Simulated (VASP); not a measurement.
A run of VASP 6.6.1 is set up as follows.

The input INCAR:

```
SYSTEM = DyN
  ALGO = Normal
  EDIFF = 1E-6
  ENCUT = 520
  GGA = PE
  ISIF = 2
  ISMEAR = 0
  ISPIN = 2
  LASPH = .TRUE.
  LCHARG = .TRUE.
  LDAU = .TRUE.
  LDAUJ = 0 0
  LDAUL = 3 -1
  LDAUPRINT = 1
  LDAUTYPE = 2
  LDAUU = 6 0
  LELF = .TRUE.
  LMAXMIX = 6
  LORBIT = 11
  LREAL = .FALSE.
  LVHAR = .TRUE.
  LWAVE = .FALSE.
  MAGMOM = 5 0
  NBANDS = 24
  NELM = 150
  PREC = Accurate
  SIGMA = 0.05
```

Contents of KPOINTS:

```
k-points
0
G
  10 10 10
  0 0 0
```

POSCAR

```
DyN
1.0
    0.0000000000      2.4525000000      2.4525000000
    2.4525000000      0.0000000000      2.4525000000
    2.4525000000      2.4525000000      0.0000000000
Dy N
1 1
Direct
    0.0000000000      0.0000000000      0.0000000000
    0.5000000000      0.5000000000      0.5000000000
```

Potentials or basis: VASP PAW PBE potentials, release 64 (Dy, N).

The run is started by

```sh
$ cat potpaw_PBE.64/Dy/POTCAR potpaw_PBE.64/N/POTCAR > POTCAR
$ mpirun -np 1 vasp_std > vasp.out
```

Problem. What does it give for the net moment?

Solution. 5.10 μB per cell.

Problem. What does it give for the band gap on the k mesh?

Solution. None (metal or under the smearing width).

Problem. Predict the site moments.

Solution. Dy +5.04; N -0.01 μB.

Eigenvalues of the final occupation matrices:
```tsv
site	spin	trace	eigenvalues
site 1 f	1	7.01	1.00 1.00 1.00 1.00 1.01 1.01 1.01
site 1 f	2	1.95	0.02 0.02 0.02 0.30 0.30 0.30 0.99
```

Caveat: the magnetic or orbital state may not be the lowest; spin-orbit coupling is left out, which moves the levels of the heavy elements. The state reached can hang on the start; a lower one may exist.

The PBE+U single point behind this (2 atoms in its input) took 1.9 min of wall time on one MPI rank of AMD EPYC 9R45 (Zen 5). The host was shared, so the time is rough.
